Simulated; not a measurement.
## FeCo3: which magnetic state is lowest?

All numbers below come from DFT PBEsol, scalar-relativistic, plane waves, PAW.

```xyz
4
Lattice="3.5357 0.0000 0.0000 0.0000 3.5357 0.0000 0.0000 0.0000 3.5357" Properties=species:S:1:pos:R:3 pbc="T T T"
Fe    0.0000    0.0000    0.0000
Co    1.7679    1.7679    0.0000
Co    1.7679    0.0000    1.7679
Co    0.0000    1.7679    1.7679
```

The plane-wave cutoff is 420 eV, the Γ-centred k-mesh is 12×12×12 and the occupation rule is Gaussian smearing, 0.1 eV. The list of starting moments (μB, in atom order) is 4 3 3 3 and the check for lower electronic states after the SCF is off.

All runs keep this geometry, which isn't relaxed for the lowest state (largest force there 0.000 eV/Å, pressure -8.5 GPa; forces reach 0.32 eV/Å in another state) and needn't be a stable compound; relaxing each order would shift the differences by some 140 meV/atom, going by the pressures and a bulk modulus of about 150 GPa. Signs run over the atoms with starting moments. A propagation vector, in units of the reciprocal vectors, doubles the cell, which takes an equally dense mesh. The large starts are 5 4.5 4.5 4.5 μB. The small starts are 0.5 0.5 0.5 0.5 μB. Site moments are spin moments in atom-centred spheres that scale with the neighbour distance. The states are those that the runs reached from these starts; a lower one can exist.

Q: Starts tried: no spin; ferromagnetic; large parallel starting moments; ferrimagnetic in the cell, signs +---; ferrimagnetic in the cell, signs +++-; antiferromagnetic, doubled cell, propagation vector (0, 0, 1/2); antiferromagnetic, doubled cell, propagation vector (0, 1/2, 1/2); antiferromagnetic, doubled cell, propagation vector (1/2, 1/2, 1/2); small parallel starting moments. Which state comes out lowest, and what are the moments?

A: The lowest state is ferromagnetic, reached from the start “ferromagnetic” and the start “large parallel starting moments” and the start “ferrimagnetic in the cell, signs +---” and the start “ferrimagnetic in the cell, signs +++-” and the start “small parallel starting moments”, with site moments (μB) Fe +2.59, Co +1.66 (×3).

| start | ends | energy above lowest (meV/atom) | site moments (μB) | gap on mesh (eV) | P (GPa) |
| --- | --- | --- | --- | --- | --- |
| no spin | non-magnetic | 200 | none over 0.05 | metal | -25.8 |
| ferromagnetic | ferromagnetic | 0.00 | Fe +2.59, Co +1.66 (×3) | metal | -8.5 |
| large parallel starting moments | ferromagnetic | 0.00 | Fe +2.59, Co +1.66 (×3) | metal | -8.5 |
| ferrimagnetic in the cell, signs +--- | ferromagnetic | 0.00 | Fe +2.59, Co +1.66 (×3) | metal | -8.5 |
| ferrimagnetic in the cell, signs +++- | ferromagnetic | 0.00 | Fe +2.59, Co +1.66 (×3) | metal | -8.5 |
| antiferromagnetic, doubled cell, propagation vector (0, 0, 1/2) | antiferromagnetic | 97.3 | Fe +2.40, Co +1.08, Co +0.95 (×2), Fe -2.40 | metal | -15.7 |
| antiferromagnetic, doubled cell, propagation vector (0, 1/2, 1/2) | antiferromagnetic | 120 | Fe +2.37, Co +0.56 (×2), Co +1.14, Fe -2.37 | metal | -17.1 |
| antiferromagnetic, doubled cell, propagation vector (1/2, 1/2, 1/2) | antiferromagnetic | 148 | Fe +2.21, Fe -2.21 | metal | -20.1 |
| small parallel starting moments | ferromagnetic | 0.00 | Fe +2.59, Co +1.66 (×3) | metal | -8.5 |

1 further run of this set didn't finish or converge.

Cost: 9 runs of about 25 core-minutes in all, on Arm Neoverse V1 (shared hosts).